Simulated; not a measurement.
Crystal: YHg.

```
Hg Y
1.0
     3.68000    0.00000    0.00000
     0.00000    3.68000    0.00000
     0.00000    0.00000    3.68000
Hg Y
1 1
Direct
  0.00000 0.00000 0.00000
  0.50000 0.50000 0.50000
```

- Program: an electronic-structure code
- Task: single point
- Functional: PBE
- Potentials or basis: all-electron LAPW, scalar-relativistic
- Cutoff: 180 eV (chosen from the basis error)
- Basis error allowed: 0.001 eV/atom
- k mesh: 7 × 7 × 7
- Occupations: fermi-dirac, width 0.05 eV
- Spin: no spin polarisation

On this cell: pressure 2.7 GPa; largest force zero by symmetry; band gap on the k mesh none (metal or under the smearing width).

The same run follows on a disturbed copy (atoms moved at random, drawn with an rms of 0.05 Å):

```
Hg Y
1.0
     3.68000    0.00000    0.00000
     0.00000    3.68000    0.00000
     0.00000    0.00000    3.68000
Hg Y
1 1
Cartesian
  0.0004 0.0667 0.0371
  1.8624 1.7996 1.8917
```

Task: What does the disturbed cell give?

Result: The energy (extrapolated to zero smearing) moves by +8.5 meV/atom; pressure 2.9 GPa; largest force 0.302 eV/Å; band gap on the k mesh none (metal or under the smearing width).

Forces in eV/Å, atoms in the order of the input:
```
Hg   0.062 -0.292  0.042
Y   -0.062  0.292 -0.042
```

Stress tensor (GPa, compression positive):
```
 2.98 -0.09  0.01
-0.09  2.81 -0.06
 0.01 -0.06  2.98
```

Of two timed runs behind this (PBE single point; inputs of 2 atoms), the shorter took 6.8 s of wall time and the longer 85 s, on one thread of Arm Neoverse V2. Launch command: `dft run input.yaml --threads 1 --pin off --max-ram 3072MiB --backend cpu --events-out ev --progress --plain --runs-dir out`. The hosts were shared, so the times are rough. The program was a development build.
